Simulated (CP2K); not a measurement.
Crystal: SiC (Moissanite 3C).

```
CELL_PARAMETERS angstrom
3.08157 0.00000 0.00000
1.54079 2.66872 0.00000
1.54079 0.88957 2.51609
ATOMIC_POSITIONS crystal
Si 0.00000 0.00000 0.00000
C 0.75000 0.75000 0.75000
```

Base run:

| Quantity | Value |
| --- | --- |
| Program | CP2K 2026.2 |
| Functional | r2SCAN |
| Potentials or basis | POTENTIAL_UZH Si GTH-PBE-q4, C GTH-PBE-q4; TZVP-MOLOPT-PBE-GTH basis |
| Density cutoff | 9184 eV |
| k mesh | 10 × 10 × 10 |
| Occupations | fermi-dirac, width 0.05 eV |
| Spin | no spin polarisation |

Its results: band gap on the k mesh 1.88 eV, indirect (least direct gap 5.27 eV); pressure 0.5 GPa.

Task: After a change of settings the same cell gave: band gap on the k mesh 1.81 eV, indirect (least direct gap 4.95 eV); pressure -0.4 GPa. Which change was it?
A. functional from r2SCAN to PBEsol
B. functional from r2SCAN to PBE
C. functional from r2SCAN to BEEF-vdW
D. functional from r2SCAN to BLYP

Result: C.

Caveats: the potentials were made for another functional, which shifts forces and pressure; the basis of atomic orbitals isn't converged, which shifts pressures, moduli and gaps.

Timing: 7 timed runs behind this (inputs of 2 atoms) needed 44 to 87 s of wall time each (median 46 s), on one thread of Arm Neoverse V2. Of these: PBE band structure, 45 s; PBEsol band structure, 45 s; BEEF-vdW band structure, 78 s; r2SCAN band structure, 87 s. Each time covers all that its run computed. The hosts were shared with other jobs, which can slow a run.
